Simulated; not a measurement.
Relaxed (001) slab cut from Ni$_{3}$Sn (space group P6_3/mmc (No. 194)); the slab's formula is Ni3Sn, its outer planes Ni3Sn (top) and Ni3Sn (bottom):

```
CELL_PARAMETERS angstrom
5.23097 0.00000 0.00000
-2.61548 4.53015 0.00000
0.00000 0.00000 23.38624
ATOMIC_POSITIONS crystal
Ni 0.32575 0.16288 0.32410
Ni 0.83712 0.16288 0.32410
Ni 0.83712 0.67425 0.32410
Sn 0.33333 0.66667 0.31340
Ni 0.16122 0.32244 0.40988
Ni 0.67756 0.83878 0.40988
Ni 0.16122 0.83878 0.40988
Sn 0.66667 0.33333 0.41208
Ni 0.31540 0.15770 0.50000
Ni 0.84230 0.15770 0.50000
Ni 0.84230 0.68460 0.50000
Sn 0.33333 0.66667 0.50000
Ni 0.16122 0.32244 0.59012
Ni 0.67756 0.83878 0.59012
Ni 0.16122 0.83878 0.59012
Sn 0.66667 0.33333 0.58792
Ni 0.32575 0.16288 0.67590
Ni 0.83712 0.16288 0.67590
Ni 0.83712 0.67425 0.67590
Sn 0.33333 0.66667 0.68660
```

The calculation used DFT PBEsol, scalar-relativistic, plane waves, PAW. Plane waves to 420 eV, a k mesh through Γ of 9×9×1 on the computed 20-atom cell and Gaussian smearing (0.10 eV); no spin polarisation. A dipole correction removes the field between periodic images along c.

The potential is the smooth part; its values at the atoms depend on the PAW datasets.

Q: How does the plane-averaged electrostatic potential energy of an electron run along c, counted from the Fermi level?

A:
```tsv
z (Å)	V (eV)
2.34	4.82
2.63	4.82
2.92	4.82
3.22	4.82
3.51	4.82
3.80	4.82
4.09	4.81
4.38	4.80
4.68	4.79
4.97	4.74
5.26	4.65
5.55	4.46
5.85	4.03
6.14	3.12
6.43	1.11
6.72	-2.02
7.02	-7.09
7.31	-12.58
7.60	-15.40
7.89	-12.97
8.19	-6.05
8.48	-1.07
8.77	-2.55
9.06	-8.76
9.35	-13.96
9.65	-15.01
9.94	-12.00
10.23	-6.24
10.52	-1.80
10.82	-2.23
11.11	-7.57
11.40	-13.14
11.69	-15.19
11.99	-13.14
12.28	-7.57
12.57	-2.23
12.86	-1.80
13.15	-6.24
13.45	-12.00
13.74	-15.01
14.03	-13.96
14.32	-8.76
14.62	-2.55
14.91	-1.07
15.20	-6.05
15.49	-12.97
15.79	-15.40
16.08	-12.58
16.37	-7.09
16.66	-2.02
16.96	1.11
17.25	3.12
17.54	4.03
17.83	4.46
18.12	4.65
18.42	4.74
18.71	4.79
19.00	4.80
19.29	4.81
19.59	4.82
19.88	4.82
20.17	4.82
20.46	4.82
20.76	4.82
21.05	4.82
```

The vacuum level lies 4.82 eV above the Fermi level.

Cost: 1 run of about 15 core-minutes, on Intel Xeon Platinum 8259CL (Skylake/Cascade Lake) (shared hosts).